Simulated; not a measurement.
Crystal: AlFe3.

```xyz
4
Lattice="0.0000 2.8871 2.8871 2.8871 0.0000 2.8871 2.8871 2.8871 0.0000" Properties=species:S:1:pos:R:3 pbc="T T T"
Fe    4.3307    4.3307    4.3307
Fe    1.4436    1.4436    1.4436
Fe    2.8871    2.8871    2.8871
Al    0.0000    0.0000    0.0000
```

The cell comes from a database or a generator and needn't be the stable form of this composition.

Alike in all runs: program unnamed; functional PBE; potentials or basis built-in PAW; cutoff 420 eV (not typed: the program's choice for these potentials); k mesh 7 × 7 × 7; occupations fermi-dirac, width 0.05 eV.

Only the start or the spin constraint differs. Which run ends lowest in energy?
A. collinear spin, program default start; fixed moment 0
B. collinear spin, ferromagnetic start of up to 2.27 μB; fixed moment 6.8
C. collinear spin, ferromagnetic start of up to 1.5 μB; fixed moment 4.5
D. collinear spin, ferromagnetic start of up to 3 μB; fixed moment 9
E. collinear spin, ferromagnetic start of up to 3.73 μB; fixed moment 11.2
F. collinear spin, ferromagnetic start of up to 0.73 μB; fixed moment 2.2

B.

| start | free energy over the lowest (meV/atom) | net moment (μB) | site or absolute moments (μB) | gap |
| --- | --- | --- | --- | --- |
| collinear spin, ferromagnetic start of up to 3.73 μB; fixed moment 11.2 | 1199.5 | 11.20 | Fe +3.39, +3.34; Al +0.18 | - |
| collinear spin, ferromagnetic start of up to 2.27 μB; fixed moment 6.8 | 0.0 | 6.80 | Fe +2.26, +2.48; Al -0.08 | - |
| collinear spin, ferromagnetic start of up to 3 μB; fixed moment 9 | 260.1 | 9.00 | Fe +2.93, +2.87; Al +0.02 | - |
| collinear spin, ferromagnetic start of up to 0.73 μB; fixed moment 2.2 | 113.0 | 2.20 | Fe +0.04, +2.19; Al -0.01 | - |
| collinear spin, program default start; fixed moment 0 | 264.8 | 0.00 | - | - |
| collinear spin, ferromagnetic start of up to 6 μB; fixed moment 18 | 7219.5 | 18.00 | Fe +4.65, +4.56; Al +0.89 | - |
| collinear spin, ferromagnetic start of up to 4.5 μB; fixed moment 13.5 | 2796.2 | 13.50 | Fe +3.83, +3.76; Al +0.42 | - |
| collinear spin, ferromagnetic start of up to 1.5 μB; fixed moment 4.5 | 31.1 | 4.50 | Fe +1.26, +2.25; Al -0.07 | - |

All polarised runs hold their moment fixed, so the table maps the energy against it. A still lower state may exist.

Caveats: the total moment is fixed, so each spin has its own Fermi level.

Time and hardware: 8 timed runs behind this (PBE single point; inputs of 4 atoms) needed 2.3 to 6.3 s of wall time each (median 4.9 s), on 2 threads of Intel Xeon Platinum 8259CL (Skylake/Cascade Lake). Launch command: `dft run input.yaml --threads 2 --pin off --max-ram 5632MiB --backend cpu --events-out ev --progress --plain --runs-dir out`. The hosts were shared, and the program was a development build.
